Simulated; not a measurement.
# YAu: biaxial strain in the a-b plane

The task here is to estimate one member of a computed series from the others.

Program: an electronic-structure code. Level of theory: DFT PBEsol, scalar-relativistic, plane waves, PAW. These are calculated values, not measurements.

2 further runs of the same task are left out: 2 set aside as unsound or not needed.

## Starting point

Symmetry: Pm-3m, No. 221, cubic system. The conventional cell has a = 3.550 Å, b = 3.550 Å, c = 3.550 Å, α = 90.00°, β = 90.00°, γ = 90.00°. Around Y (site symmetry m-3m) lie 8 Au at 3.07 Å. Au (site symmetry m-3m) has 8 Y at 3.07 Å as nearest neighbours.

Coordinates:

```cif
data_structure
_symmetry_space_group_name_H-M 'P 1'
_symmetry_Int_Tables_number 1
_cell_length_a 3.5497
_cell_length_b 3.5497
_cell_length_c 3.5497
_cell_angle_alpha 90.000
_cell_angle_beta 90.000
_cell_angle_gamma 90.000
_cell_volume 44.73
loop_
_atom_site_label
_atom_site_type_symbol
_atom_site_fract_x
_atom_site_fract_y
_atom_site_fract_z
_atom_site_occupancy
Y1 Y 0.50000 0.50000 0.50000 1
Au1 Au 0.00000 0.00000 0.00000 1
```

This cell was relaxed beforehand with the same method: volume 22.36 Å³/atom, gap on the mesh none (metal).

Set-up of the first run:

Contents of input.yaml:

```yaml
crystal:
  lattice:
    - [3.549697774, 0.0, 0.0]
    - [0.0, 3.549697774, 0.0]
    - [0.0, 0.0, 3.549697774]
  atoms:
    - { symbol: "Y", position: [0.5, 0.5, 0.5] }
    - { symbol: Au, position: [0.0, 0.0, 0.0] }
basis:
  ecutwfc: 420
kpoints:
  mp_grid: { grid: [12, 12, 12] }
hamiltonian:
  xc: pbesol
scf:
  occupations: { method: gaussian, width: 0.1 }
output:
  forces: true
  stress: true
  eigenvalues: true
```

Steps of the session up to this table: The unstrained reference; The cell strained by -1.0 %; The cell strained by +1.0 %; Strain -2.0 %; Strain +2.0 %; The cell strained by -3.0 %; The cell strained by +3.0 %.

One table of the session follows, with a row left open; its other results are not shown here.

Lengths are those of the vectors of the cell that was run; stresses in GPa:

```
strain (%)  ΔE (meV/atom)  a (Å)  b (Å)  c (Å)
      -3.0           19.7  3.443  3.443  3.681
      -2.0            9.7  3.479  3.479  3.623
      -1.0              ?      ?      ?      ?
      +0.0            0.0  3.550  3.550  3.550
      +1.0            2.4  3.585  3.585  3.519
      +2.0            9.2  3.621  3.621  3.486
      +3.0           19.5  3.656  3.656  3.451
```

Q: Estimate the row for strain (%) = -1.0 from the others.

Worked estimate for «ΔE (meV/atom)». A straight line through the neighbours (-2.0, 9.7) and (0.0, 0.0) gives 9.7 + (0.0 − 9.7) × (-1.0 + 2.0) / (0.0 + 2.0) = 4.8; a parabola fitted to 4 rows on both sides gives 2.8.

The run gave: ΔE (meV/atom): 2.5; a (Å): 3.514; b (Å): 3.514; c (Å): 3.582. In «ΔE (meV/atom)» the line misses by +2.3 and the parabola by +0.3.

ΔE is over the unstrained cell. Stress in GPa, positive in compression, on the Cartesian axes of the input. 

Wall-clock times with 2 atoms in the input: PBEsol single point, 3.2 s; PBEsol cell relaxation (7 runs), 12 to 38 s each. They ran on one thread of Arm Neoverse V2 (where recorded). Each time covers all that its run computed. Some hosts were shared with other jobs. The program was a development build.
